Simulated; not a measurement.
# EuS (Fm-3m): convergence with wavefunction cutoff

Aim: find how far wavefunction cutoff must go before the results for EuS settle, at PBE. This setting moves, with any that are tied to it; all else stays.

All numbers are computed with an electronic-structure code; they aren't measurements. Logs are shortened: lines on timing, memory, paths and dates and some standing lists are left out, and cuts for length are marked.

## Step 1: The crystal as given

It takes space group Fm-3m (No. 225, cubic). The conventional cell has a = 5.957 Å, b = 5.957 Å, c = 5.957 Å, α = 90.00°, β = 90.00°, γ = 90.00°. Around Eu (site symmetry m-3m) lie 6 S at 2.98 Å. Around S (site symmetry m-3m) lie 6 Eu at 2.98 Å.

## Step 2: With wavefunction cutoff 400 eV

input.yaml reads:

```yaml
crystal:
  lattice:
    - [0.0, 2.9785, 2.9785]
    - [2.9785, 0.0, 2.9785]
    - [2.9785, 2.9785, 0.0]
  atoms:
    - { symbol: Eu, position: [0.0, 0.0, 0.0], spin: 7.0 }
    - { symbol: S, position: [0.5, 0.5, 0.5] }
hamiltonian:
  xc: pbe
  pseudopotentials: { kind: paw, level: accurate }
magnetization:
  spin_polarized: true
kpoints:
  mp_grid: { grid: [7, 7, 7] }
scf:
  occupations: { method: gaussian, width: 0.1 }
output:
  forces: true
  stress: true
  eigenvalues: true
basis:
  ecutwfc: "400 eV"
```

Potentials or basis: built-in PAW earlier set.

Started as:

```
$ dft run input.yaml --threads 2 --pin off --max-ram 5632MiB --backend cpu --events-out ev --progress --plain --runs-dir out
```

It took 2.2 s on 2 threads of Arm Neoverse V2, shared host; peak memory 0.44 GiB.

What came out:

| Quantity | Value |
| --- | --- |
| Free energy | -9680.9571 eV |
| Pressure | -2.0 GPa |
| Band gap on the k mesh | none (metal or under the smearing width) |
| Net moment | 6.99 μB per cell |
| Absolute moment | 7.15 μB per cell |
| Site moments | Eu +6.78; S -0.06 μB |

## Step 3: With wavefunction cutoff 500 eV

Changes to input.yaml since step 2:

```diff
@@ -22,2 +22,2 @@
 basis:
-  ecutwfc: "400 eV"
+  ecutwfc: "500 eV"
```

Potentials or basis: built-in PAW earlier set.

Started as:

```
$ dft run input.yaml --threads 2 --pin off --max-ram 5632MiB --backend cpu --events-out ev --progress --plain --runs-dir out
```

Wall time 2.9 s (2 threads of Arm Neoverse V2, shared host); peak memory 0.49 GiB.

What came out:

```
Free energy            : -9682.6931 eV
Pressure               : -2.3 GPa
Band gap on the k mesh : none (metal or under the smearing width)
Net moment             : 6.98 μB per cell
Absolute moment        : 7.11 μB per cell
Site moments           : Eu +6.76; S -0.06 μB
```

## Step 4: With wavefunction cutoff 600 eV

Changes to input.yaml since step 3:

```diff
@@ -22,2 +22,2 @@
 basis:
-  ecutwfc: "500 eV"
+  ecutwfc: "600 eV"
```

Started as:

```
$ dft run input.yaml --threads 2 --pin off --max-ram 5632MiB --backend cpu --events-out ev --progress --plain --runs-dir out
```

Wall time 3.8 s (2 threads of Arm Neoverse V2, shared host); peak memory 0.54 GiB.

Results:

- Free energy: -9682.7749 eV
- Pressure: -2.4 GPa
- Band gap on the k mesh: none (metal or under the smearing width)
- Net moment: 6.98 μB per cell
- Absolute moment: 7.11 μB per cell
- Site moments: Eu +6.76; S -0.06 μB

## Step 5: With wavefunction cutoff 700 eV

Changes to input.yaml since step 4:

```diff
@@ -22,2 +22,2 @@
 basis:
-  ecutwfc: "600 eV"
+  ecutwfc: "700 eV"
```

Started as:

```
$ dft run input.yaml --threads 2 --pin off --max-ram 5632MiB --backend cpu --events-out ev --progress --plain --runs-dir out
```

It took 3.8 s on 2 threads of Arm Neoverse V2, shared host; peak memory 0.61 GiB.

Results:

- Free energy: -9682.7757 eV
- Pressure: -2.4 GPa
- Band gap on the k mesh: none (metal or under the smearing width)
- Net moment: 6.98 μB per cell
- Absolute moment: 7.11 μB per cell
- Site moments: Eu +6.76; S -0.06 μB

## Step 6: With wavefunction cutoff 850 eV

Changes to input.yaml since step 5:

```diff
@@ -22,2 +22,2 @@
 basis:
-  ecutwfc: "700 eV"
+  ecutwfc: "850 eV"
```

Potentials or basis: built-in PAW earlier set.

Started as:

```
$ dft run input.yaml --threads 2 --pin off --max-ram 5632MiB --backend cpu --events-out ev --progress --plain --runs-dir out
```

It took 4.4 s on 2 threads of Arm Neoverse V2, shared host; peak memory 0.67 GiB.

The run converged. Its results:

```
Free energy            : -9682.7765 eV
Pressure               : -2.4 GPa
Band gap on the k mesh : none (metal or under the smearing width)
Net moment             : 6.98 μB per cell
Absolute moment        : 7.11 μB per cell
Site moments           : Eu +6.76; S -0.06 μB
```

## Step 7: With wavefunction cutoff 1000 eV

Changes to input.yaml since step 6:

```diff
@@ -22,2 +22,2 @@
 basis:
-  ecutwfc: "850 eV"
+  ecutwfc: "1000 eV"
```

Started as:

```
$ dft run input.yaml --threads 2 --pin off --max-ram 5632MiB --backend cpu --events-out ev --progress --plain --runs-dir out
```

Wall time 5.3 s (2 threads of Arm Neoverse V2, shared host); peak memory 0.76 GiB.

Results (log left out):

| Property | Result |
| --- | --- |
| Free energy | -9682.7768 eV |
| Pressure | -2.4 GPa |
| Band gap on the k mesh | none (metal or under the smearing width) |
| Net moment | 6.98 μB per cell |
| Absolute moment | 7.11 μB per cell |
| Site moments | Eu +6.76; S -0.06 μB |

## Step 8: With wavefunction cutoff 1200 eV

Changes to input.yaml since step 7:

```diff
@@ -22,2 +22,2 @@
 basis:
-  ecutwfc: "1000 eV"
+  ecutwfc: "1200 eV"
```

Started as:

```
$ dft run input.yaml --threads 2 --pin off --max-ram 5632MiB --backend cpu --events-out ev --progress --plain --runs-dir out
```

Wall time 6.3 s (2 threads of Arm Neoverse V2, shared host); peak memory 0.87 GiB.

The run converged. Its results:

```yaml
Free_energy: -9682.7770 eV
Pressure: -2.4 GPa
Band_gap_on_the_k_mesh: none (metal or under the smearing width)
Net_moment: 6.98 μB per cell
Absolute_moment: 7.11 μB per cell
Site_moments: Eu +6.76; S -0.06 μB
```

## Step 9: With wavefunction cutoff 1400 eV

Changes to input.yaml since step 8:

```diff
@@ -22,2 +22,2 @@
 basis:
-  ecutwfc: "1200 eV"
+  ecutwfc: "1400 eV"
```

Potentials or basis: built-in PAW earlier set.

Started as:

```
$ dft run input.yaml --threads 2 --pin off --max-ram 5632MiB --backend cpu --events-out ev --progress --plain --runs-dir out
```

Run time: 8.4 s. Hardware: 2 threads of Arm Neoverse V2, shared host; peak memory 1 GiB.

Results (log left out):

* Free energy: -9682.7771 eV
* Pressure: -2.4 GPa
* Band gap on the k mesh: none (metal or under the smearing width)
* Net moment: 6.98 μB per cell
* Absolute moment: 7.11 μB per cell
* Site moments: Eu +6.76; S -0.06 μB

## Step 10: With wavefunction cutoff 1700 eV

Changes to input.yaml since step 9:

```diff
@@ -22,2 +22,2 @@
 basis:
-  ecutwfc: "1400 eV"
+  ecutwfc: "1700 eV"
```

Potentials or basis: built-in PAW earlier set.

Started as:

```
$ dft run input.yaml --threads 2 --pin off --max-ram 5632MiB --backend cpu --events-out ev --progress --plain --runs-dir out
```

The program printed:

```text
Warning: RAYON_NUM_THREADS=2 ignored (pool sized by the plan → 2); use --threads N
Engine: dft, aarch64-unknown-linux-gnu
Pseudopotentials: kind: paw, level: accurate
Pseudopotential: Eu, paw, valence charge 17, recommended cutoff 720 eV (high), Eu.paw
Pseudopotential: S, paw, valence charge 6, recommended cutoff 580 eV (normal), S.paw#accurate
Functional definition: PBE
  parameter kappa = 0.804
  parameter beta = 0.06672455060314922
  exchange = pbe_x(kappa = kappa, mu = beta*pi^2/3)
  correlation = pbe_c(beta = beta)
Crystal: 2 atoms, lattice volume = 52.847 Å³
Basis set: ecut = 1700 eV, 8393 PW (Γ), exchange–correlation on 128×128×128 points (8 copies of the dense FFT grid, shifted against one another)
Bands: 19, of which v1, the nominal top of the filled ones, is band 12 counted from 1 (11 counted from 0)
Symmetry: 48 space group operations
Space group: Fm-3m (ITA 225), of the structure as read, at distance tolerance 3.8e-5 Å
Magnetic group: BNS 225.116 (UNI 1618), of the structure as read, at distance tolerance 3.8e-5 Å
k-points: 20 of 343
Non-local potential: Eu, projectors of the file, l = 0: 3, l = 1: 3, l = 2: 2, l = 3: 4
Non-local potential: S, projectors of the file, l = 0: 3, l = 1: 3, l = 2: 2, l = 3: 1, l = 4: 1
PAW form: soft (Blöchl's): semilocal exchange-correlation on the pseudo side does not see the compensation charge
PAW one-centre angular grid: Eu, 590 points (default); XC on 64 Gauss nodes
PAW one-centre angular grid: S, 194 points (default); XC on 64 Gauss nodes
Initial density: superposition of atomic densities (chi_scale 0.1, normalization cell)
Starting moments: Σ|m| = 7 μB on 1 of 2 sites
Initial wavefunctions: pseudopotential atomic-orbital guess
Functional: x = pbe(κ = 0.804, μ = 0.2195149727645171), c = pbe(β = 0.06672455060314922)
SCF iter   1: F=—  HF=-9682.984963 eV  |F-HF|=—  |Δ(HF+E_count)|=         —  Δρ=1.91e-2 (↑1.66e-2 ↓1.91e-2)  dr2=1.38e0  dr2_m=1.21e-2  M=6.999 μB ∫|m|=7.054 μB  β_m=0.30  ethr=3.10e-3  ⟨swp⟩=7.4  Hψ=4269  notcnv=0
Mixer restart at iter 1: flushing history
preconditioner: auto → none  [insulator: Δε(μ)=0.150 eV  Ē_g=11.676 eV  σ=0.100 eV  W_gap=0.55  n_scr=14 (ndim 8)  ℏωp=23.4 eV  f_vac=0.000  D(μ)=0.50/eV (n_scr^D=0)  ε∞_Penn≈5.0]
SCF iter   2: F=—  HF=-9682.728307 eV  |F-HF|=—  |Δ(HF+E_count)|=   2.57e-1  Δρ=1.08e-2 (↑1.08e-2 ↓8.61e-3)  dr2=1.54e-1  dr2_m=1.58e-2  M=6.997 μB ∫|m|=7.081 μB  β_m=0.36  ethr=3.10e-3  ⟨swp⟩=3.1  Hψ=1644  notcnv=0  defer=41
preconditioner: auto → Kerker (q_TF=auto, 2.375 Å⁻¹)  [metal: Δε(μ)=0.097 eV  Ē_g=11.562 eV  σ=0.100 eV  W_gap=0.49  n_scr=14 (ndim 8)  ℏωp=23.4 eV  f_vac=0.000  D(μ)=0.47/eV (n_scr^D=0)]
spin=Collinear: Kerker preconditioning applied to the charge; magnetization (m = ρ↑ − ρ↓) channel mixes plain (no charge-response kernel on spin).
SCF iter   3: F=—  HF=-9682.736391 eV  |F-HF|=—  |Δ(HF+E_count)|=   8.08e-3  Δρ=5.71e-3 (↑5.71e-3 ↓5.04e-3)  dr2=3.66e-2  dr2_m=2.97e-3  M=6.992 μB ∫|m|=7.093 μB  β_m=0.57  ethr=6.71e-4  ⟨swp⟩=2.2  Hψ=1280  notcnv=0  defer=41
SCF iter   4: F=—  HF=-9682.764412 eV  |F-HF|=—  |Δ(HF+E_count)|=   2.80e-2  Δρ=2.54e-3 (↑2.54e-3 ↓1.68e-3)  dr2=6.10e-3  dr2_m=5.33e-4  M=6.983 μB ∫|m|=7.101 μB  β_m=0.79  ethr=1.59e-4  ⟨swp⟩=1.8  Hψ=864  notcnv=0  defer=41
SCF iter   5: F=—  HF=-9682.776646 eV  |F-HF|=—  |Δ(HF+E_count)|=   1.22e-2  Δρ=6.93e-4 (↑6.93e-4 ↓2.63e-4)  dr2=3.04e-4  dr2_m=6.06e-5  M=6.978 μB ∫|m|=7.107 μB  β_m=0.89  ethr=2.65e-5  ⟨swp⟩=2.0  Hψ=1362  notcnv=0  defer=41
SCF iter   6: F=—  HF=-9682.777257 eV  |F-HF|=—  |Δ(HF+E_count)|=   6.11e-4  Δρ=1.71e-4 (↑1.71e-4 ↓6.30e-5)  dr2=3.99e-5  dr2_m=2.49e-6  M=6.977 μB ∫|m|=7.108 μB  β_m=0.95  ethr=1.32e-6  ⟨swp⟩=2.0  Hψ=1375  notcnv=0  defer=41
SCF iter   7: F=—  HF=-9682.777290 eV  |F-HF|=—  |Δ(HF+E_count)|=   3.28e-5  Δρ=3.86e-5 (↑3.86e-5 ↓3.33e-5)  dr2=3.91e-6  dr2_m=6.48e-8  M=6.976 μB ∫|m|=7.108 μB  β_m=0.97  ethr=1.74e-7  ⟨swp⟩=2.0  Hψ=1231  notcnv=0  defer=41
SCF iter   8: F=—  HF=-9682.777292 eV  |F-HF|=—  |Δ(HF+E_count)|=   1.69e-6  Δρ=3.67e-5 (↑3.67e-5 ↓7.87e-6)  dr2=5.13e-7  dr2_m=1.50e-7  M=6.976 μB ∫|m|=7.108 μB  β_m=0.99  ethr=1.70e-8  ⟨swp⟩=2.4  Hψ=1163  notcnv=0  defer=41
SCF iter   9: F=—  HF=-9682.777292 eV  |F-HF|=—  |Δ(HF+E_count)|=   5.11e-7  Δρ=9.48e-6 (↑9.48e-6 ↓1.15e-6)  dr2=2.77e-8  dr2_m=1.10e-8  M=6.976 μB ∫|m|=7.108 μB  β_m=0.99  ethr=2.23e-9  ⟨swp⟩=2.0  Hψ=1223  notcnv=0  defer=41
SCF iter  10: F=-9682.777292 eV  HF=-9682.777292 eV  |F-HF|=5.88e-10  |Δ(HF+E_count)|=   4.53e-9  Δρ=1.87e-6 (↑1.87e-6 ↓3.15e-7)  dr2=1.28e-9  dr2_m=4.28e-10  M=6.976 μB ∫|m|=7.108 μB  ethr=1.20e-10  ⟨swp⟩=4.5  Hψ=2839  notcnv=0
SCF 1 converged in 10 iterations: F = -9682.777292 eV  dr2 = 1.28e-9
SCF converged after 10 iterations
Magnetization: 6.9761 μB (14.9881 up, 8.0119 down)
Absolute magnetization: 7.1079 μB (∫|ρ↑−ρ↓|, with the PAW one-centre terms)
Spin contamination: 0.0111 ħ² per cell (⟨S²⟩ above its minimum at these occupations)
Per-site moments (μB) at R_I (Å): [(6.7585449915092, 1.22863125), (-0.05974720928237695, 1.22863125)]
Free energy (F): -9682.777292 eV
Harris-Foulkes:  -9682.777292 eV  (|F-HF|=5.88e-10)
Internal energy: -9682.772514 eV  (E = F + TS)
E sigma→0 (E₀):  -9682.774903 eV
Entropy (-TS):   -0.004778 eV (-2.389 meV/atom)
Fermi energy:    10.211300 eV
--- Per-component energies (eV) ---
  E_band       = -9.584405
  E_kinetic    = 566.941626
  E_local      = -2529.868413  (includes V_loc(G=0)·N_el)
  E_nonlocal   = 768.901424
  E_hartree    = 910.518627
  E_xc         = -767.959127
  E_vxc        = -343.988125  (∫ρ·V_xc dr)
  E_paw        = -6561.661481  (= ΣΔE_a, less E_core_relax)
  E_vpaw       = -292.610016  (= ΣTr[D̂ρ^β], less what the cores' own moments, if any, meet on the grid)
  E_core_relax = -0.000388  (the energy of the cores' relaxation)
  E_aug_tail   = -0.000099  (compensation charges beyond the density's cutoff)
  E_ewald      = -2069.644683
  E_smearing   = -0.004778  (= −TS)
  E_closure    = 0.000000  (closes the sum)
  Σ components = -9682.777292   (vs F -9682.777292, Δ=0.00e0)
--- Forces (eV/Å), atoms counted from 1 ---
  atom   1  Eu    -0.00000000     0.00000000     0.00000000
  atom   2  S      0.00000000    -0.00000000     0.00000000
  max |Σ_I F_I| component: 1.54e-30 eV/Å
--- Stress (GPa, compression-positive) ---
       -2.416694       0.000000       0.000000
       -0.000000      -2.416694      -0.000000
       -0.000000       0.000000      -2.416694
  P = ⅓ Tr σ = -2.4167 GPa (-24.167 kbar)
--- Band table (eV; the first three rows and the last of 40) ---
  k-point 0 ↑: bands = ["-31.1437", "-9.8919", "-9.8919", "-9.8919", "-3.2082", "7.4906", "7.4906", "7.4906", "9.8086", "9.9634", "9.9634", "9.9634", "10.2805", "10.2805", "10.2805", "11.0923", "11.3562", "11.3562", "11.3562"]
  k-point 1 ↑: bands = ["-31.1412", "-9.9584", "-9.8966", "-9.8966", "-3.0557", "6.8099", "7.2373", "7.2373", "9.7995", "9.9268", "9.9268", "9.9642", "10.0827", "10.1207", "10.1207", "11.4255", "11.7303", "11.7303", "12.1625"]
  k-point 2 ↑: bands = ["-31.1357", "-10.1010", "-9.9072", "-9.9072", "-2.7055", "5.7019", "6.7646", "6.7646", "9.7888", "9.8708", "9.8708", "9.9660", "9.9753", "9.9791", "9.9791", "11.8825", "12.6372", "12.6372", "13.6971"]
  k-point 19 ↓: bands = ["-28.0561", "-7.8648", "-7.8325", "-7.7200", "-2.6001", "6.1974", "6.6628", "6.7670", "12.0969", "13.0388", "14.3526", "14.4449", "14.4981", "14.5880", "14.6616", "14.8247", "14.9632", "15.1109", "15.4322"]
```

Run time: 11 s. Hardware: 2 threads of Arm Neoverse V2, shared host; peak memory 1.2 GiB.

What came out:

* Free energy: -9682.7773 eV
* Pressure: -2.4 GPa
* Band gap on the k mesh: none (metal or under the smearing width)
* Net moment: 6.98 μB per cell
* Absolute moment: 7.11 μB per cell
* Site moments: Eu +6.76; S -0.06 μB

## Step 11: The series at a glance

```
wavefunction cutoff  energy less the tightest run, at zero smearing (meV/atom)  pressure (GPa)  absolute moment (μB)  SCF cycles  CPU time (s)  peak memory (GiB)
             400 eV                                                     909.91           -2.03                  7.15          10           3.8               0.44
             500 eV                                                      42.05           -2.34                  7.11          10             5               0.49
             600 eV                                                       1.19           -2.42                  7.11          10           6.4               0.54
             700 eV                                                       0.80           -2.42                  7.11          10           6.8               0.61
             850 eV                                                       0.41           -2.42                  7.11          10             8               0.67
            1000 eV                                                       0.25           -2.42                  7.11          10           9.6               0.76
            1200 eV                                                       0.14           -2.42                  7.11          10            12               0.87
            1400 eV                                                       0.09           -2.42                  7.11          10            16                  1
            1700 eV                                                       0.00           -2.42                  7.11          10            19                1.2
```

Against the tightest run, the energy stays within 1 meV/atom from 700 eV on; the pressure stays within 0.1 GPa from 500 eV on; the absolute moment stays within 0.02 μB from 500 eV on. The tightest run that finished is the yardstick and may itself not be fully converged.

Caveats: spin-orbit coupling is left out, which moves the levels of the heavy elements; a cell with one magnetic atom can't hold antiferromagnetic order, which such compounds often take; without U or exact exchange the f levels are misplaced, which can close gaps and shift moments and volumes.
